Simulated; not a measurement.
The system is MnNi3.

```
Ni Mn
1.0
     3.59300    0.00000    0.00000
     0.00000    3.59300    0.00000
     0.00000    0.00000    3.59300
Ni Mn
3 1
Direct
  0.50000 0.50000 0.00000
  0.50000 0.00000 0.50000
  0.00000 0.50000 0.50000
  0.00000 0.00000 0.00000
```

Base run:

```yaml
Program: an electronic-structure code
Functional: PBEsol
Potentials_or_basis: built-in PAW
Cutoff: "420 eV (not typed: the program's choice for these potentials)"
k_mesh: 6 × 6 × 6
Occupations: fermi-dirac, width 0.05 eV
Spin: collinear spin, ferromagnetic start
Starting_moments: "[1.2571428571, 1.2571428571, 1.2571428571, 5.0285714286] μB"
Fixed_moment: 8.8 μB
```

Its results: pressure 7.9 GPa; site moments Ni +1.41; Mn +3.94 μB.

After a change of settings the same cell gave: pressure -17.6 GPa; site moments Ni -0.16; Mn +2.25 μB. Which change was it?
A. fixed moment from 8.8 μB to 1.8 μB; moments at the start from [1.26, 1.26, 1.26, 5.03] to [0.26, 0.26, 0.26, 1.03]
B. fixed moment from 8.8 μB to 7 μB; moments at the start from [1.26, 1.26, 1.26, 5.03] to [1.0, 1.0, 1.0, 4.0]
C. fixed moment from 8.8 μB to 5.2 μB; moments at the start from [1.26, 1.26, 1.26, 5.03] to [0.74, 0.74, 0.74, 2.97]
D. fixed moment from 8.8 μB to 14 μB; moments at the start from [1.26, 1.26, 1.26, 5.03] to [2.0, 2.0, 2.0, 8.0]

A.

Caveats: the total moment is fixed, so each spin has its own Fermi level; the PAW data sets come from PBE, with cores solved anew for the run's functional, which leaves a small shift of forces and pressure; the thresholds are loose for stress.

Cost: 7 timed runs behind this (PBEsol single point; inputs of 4 atoms) needed 3.8 to 6.5 s of wall time each (median 4.1 s), on 2 threads of Arm Neoverse V2. Launch command: `dft run input.yaml --threads 2 --pin off --max-ram 5632MiB --backend cpu --events-out ev --progress --plain --runs-dir out`. The hosts were shared with other jobs. The program was a development build.
